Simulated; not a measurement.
Input and command of a plane-wave DFT calculation:

```yaml
crystal:
  lattice:
    - [3.9905528331, 0.0, 0.0]
    - [0.0, 3.9905528331, 0.0]
    - [0.0, 0.0, 3.9905528331]
  atoms:
    - { symbol: Sc, position: [0.0, 0.0, 0.0] }
    - { symbol: Pt, position: [0.0, 0.5, 0.5] }
    - { symbol: Pt, position: [0.5, 0.0, 0.5] }
    - { symbol: Pt, position: [0.5, 0.5, 0.0] }
basis:
  ecutwfc: 420
kpoints:
  mp_grid: { grid: [10, 10, 10] }
hamiltonian:
  xc: pbesol
scf:
  occupations: { method: gaussian, width: 0.1 }
output:
  forces: true
  stress: true
  eigenvalues: true
```

```bash
dft run input.yaml --threads 1 --pin off --max-ram 2560MiB --backend cpu --events-out ev --progress --plain --runs-dir out
```

Processor: Arm Neoverse V2, 1 thread, on a host shared with other jobs.

**Question.** Estimate time, memory and problem size.

**Answer.** About 5.1 s on 1 thread of Arm Neoverse V2, with other jobs on the host, peak memory 0.36 GiB. It solves 39 bands at 56 k points (the mesh reduced by symmetry) with about 1237 plane waves, in 6 SCF iterations.
